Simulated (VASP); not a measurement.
Set up this calculation in VASP 6.6.1, as an ASE script.

```
Task                   : density of states
Functional             : PBEsol
Potentials or basis    : VASP PAW PBE potentials, release 64 (Sn_d, S)
Cutoff                 : 520 eV
k mesh                 : 8 × 8 × 8
Occupations            : gaussian, width 0.05 eV
Spin                   : no spin polarisation
Further INCAR settings : ALGO = Normal; EDIFF = 1.00e-07; NBANDS = 17
```

The structure of SnS lies in SnS.xyz:

```xyz
2
Lattice="0.0000000000 2.8608060062 2.8608060062 2.8608060062 0.0000000000 2.8608060062 2.8608060062 2.8608060062 0.0000000000" Properties=species:S:1:pos:R:3 pbc="T T T"
Sn     2.8608060062      2.8608060062      2.8608060062
S      0.0000000000      0.0000000000      0.0000000000
```

Measurements of this composition are mostly on another form, of space group No. 62.

The cell isn't the ideal one: volume scaled by 0.96.

These files were run (other wordings do the same):

run.py

```python
from ase.calculators.vasp import Vasp
from ase.dft.dos import DOS
from ase.io import read

atoms = read('SnS.xyz')
calc = Vasp(
    directory='calc',
    xc='pbesol',
    pp='PBE',
    setups='recommended',
    prec='Accurate',
    encut=520,
    ediff=1e-07,
    ismear=0,
    sigma=0.05,
    lreal=False,
    lasph=True,
    nelm=60,
    algo='Normal',
    isif=2,
    lwave=False,
    lcharg=False,
    lorbit=10,
    kpts=[8, 8, 8],
    gamma=True,
    nbands=17,
)
atoms.calc = calc

print('energy (eV):', atoms.get_potential_energy())
print('free energy (eV):', atoms.get_potential_energy(force_consistent=True))
print('forces (eV/A):')
print(atoms.get_forces())
print('stress (eV/A^3, Voigt):', atoms.get_stress())
print('Fermi level (eV):', calc.get_fermi_level())
dos = DOS(calc, width=0.2, window=(-10, 10), npts=201)
print('E - E_F (eV), DOS (1/eV)')
for e, g in zip(dos.get_energies(), dos.get_dos()):
    print(f'{e:8.3f} {g:10.4f}')
```

Potentials or basis: VASP PAW PBE potentials, release 64 (Sn_d, S).

Run with:

```sh
$ python run.py
```

It gave:

```yaml
Pressure: 0.6 GPa
Band_gap_on_the_k_mesh: 0.71 eV, indirect (least direct gap 0.83 eV)
Valence_electrons_inside_the_program's_atomic_spheres: Sn 12.08; S 3.65
```

Caveat: the PAW data sets were made with another functional, which shifts forces and pressure a little; spin-orbit coupling is left out, which moves the levels of the heavy elements.

Run time: 14 s on 1 thread of AMD EPYC 9R45 (Zen 5), with other jobs on the host, peak memory 0.14 GiB.
